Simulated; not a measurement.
ZnGeO3 (R-3) from a database of computed structures, relaxed with r2SCAN+rVV10. Around Zn lie 6 O at 1.99–2.28 Å; around Ge lie 6 O at 1.87–1.93 Å; around O lie 2 Ge at 1.87–1.93 Å and 2 Zn at 1.99–2.28 Å.

Space group R-3:H (No. 148). a = 4.957 Å, b = 4.957 Å, c = 13.785 Å, α = 90.00°, β = 90.00°, γ = 120.00°
```
atom  site  symmetry       x       y       z
  Zn    6c        3.  0.3333  0.6667  0.0339
  Ge    6c        3.  0.0000  0.0000  0.1561
   O   18f         1  0.6948  0.6515  0.0901
```

The questions ask for values computed with a plane-wave code on this geometry. No magnetic order and no zero-point or thermal motion.

Given (6×6×6 mesh): With r2SCAN the valence top lies at k = (-0.073, 0.062, -0.255) and the conduction bottom at Γ, 3.25 eV higher; the smallest vertical gap, at Γ, is 3.42 eV.

Question: Estimate the gap with PBE+SOC on 6×6×6.

Answer: With PBE+SOC the valence top lies at k = (-0.073, 0.062, -0.255) and the conduction bottom at Γ, 2.59 eV higher; the smallest vertical gap, at Γ, is 2.76 eV. The gap differs by -0.66 eV from r2SCAN's.

Question: What does HSE06 give for the gap (4×4×4 mesh)?

Answer: HSE06 gives an indirect gap of 4.49 eV, from k = (-0.073, 0.062, -0.255) to Γ; the least direct gap is 4.68 eV at Γ. The gap differs by +1.24 eV from r2SCAN's.

Question: How does the gap change from r2SCAN to PBE0 (4×4×4)?

Answer: With PBE0 the valence top lies at k = (-0.073, 0.062, -0.255) and the conduction bottom at Γ, 5.21 eV higher; the smallest vertical gap, at Γ, is 5.40 eV. The gap differs by +1.96 eV from r2SCAN's.

Question: Roughly how does the cost of the HSE06 run (4×4×4) compare with r2SCAN's (6×6×6)?

Answer: About 16 times as much (17 core-minutes against 60 core-seconds, on 4 threads of Intel(R) Xeon(R) Processor @ 2.50GHz (Skylake/Cascade Lake) (shared host)).

Question: What do these levels agree on?

Answer: All these functionals give a gap of the same kind, indirect.

Only the levels marked +SOC include spin-orbit coupling.

Where an edge lies off the special points, it is a point of the mesh or the k point where a search put PBE's edge or least direct gap, reused for the other functionals, whose own edges may lie a little apart.

Coordinates of k points refer to the reciprocal vectors of the primitive cell of the runs.

The meshes of the hybrids are coarse, so their gaps aren't converged to the digits shown.

PBE's own run along the path (2.62 eV) came before the search for the edges and missed one, so it isn't listed.
